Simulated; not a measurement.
How far is PAW off for LaHg₂?

```
La Hg
1.0
     4.95800    0.00000    0.00000
    -2.47900    4.29375    0.00000
     0.00000    0.00000    3.64000
La Hg
1 2
Direct
  0.00000 0.00000 0.00000
  0.33333 0.66667 0.50000
  0.66667 0.33333 0.50000
```

Atoms are numbered in the order listed.

The cell is COD entry 1523851, as deposited and not checked against the literature; nothing was relaxed.

Levels of theory: DFT, PBE, PAW with the program's default frozen-core files, fully relativistic files with spin-orbit coupling; DFT, PBE, all-electron LAPW, Dirac equation with spin-orbit coupling.

For PAW: a Γ-centred 8×8×9 k mesh, Fermi–Dirac smearing of 0.08 eV, cutoff 420 eV, no spin polarisation. LAPW targets a basis error of 1 meV/atom. The runs share mesh, smearing and spin set-up. Plane-wave (PAW) pressures include the program's estimate of the Pulay term.

Stress and pressure are positive in compression.

Levels count from the Fermi level.

```tsv
quantity	PAW	LAPW
pressure (GPa)	2.51	2.52
stress xx (GPa)	3.13	3.14
stress zz (GPa)	1.27	1.29
highest filled level at Γ (eV)	-0.202	-0.203
lowest empty level at Γ (eV)	1.406	1.421
highest filled level at L (eV)	-0.254	-0.254
lowest empty level at L (eV)	1.446	1.461
```

PAW's pressure differs from the LAPW value by about 0.01 GPa or less.

Run times: of two timed runs behind this (inputs of 3 atoms), the shorter took 1.8 min of wall time and the longer 13 min, on one thread of Intel Xeon. Launch command: `dft run input.yaml --threads 1 --pin off --max-ram 4096MiB --backend cpu --events-out ev --progress --plain --runs-dir out`. The hosts were shared, so the times are rough. The program was a development build.
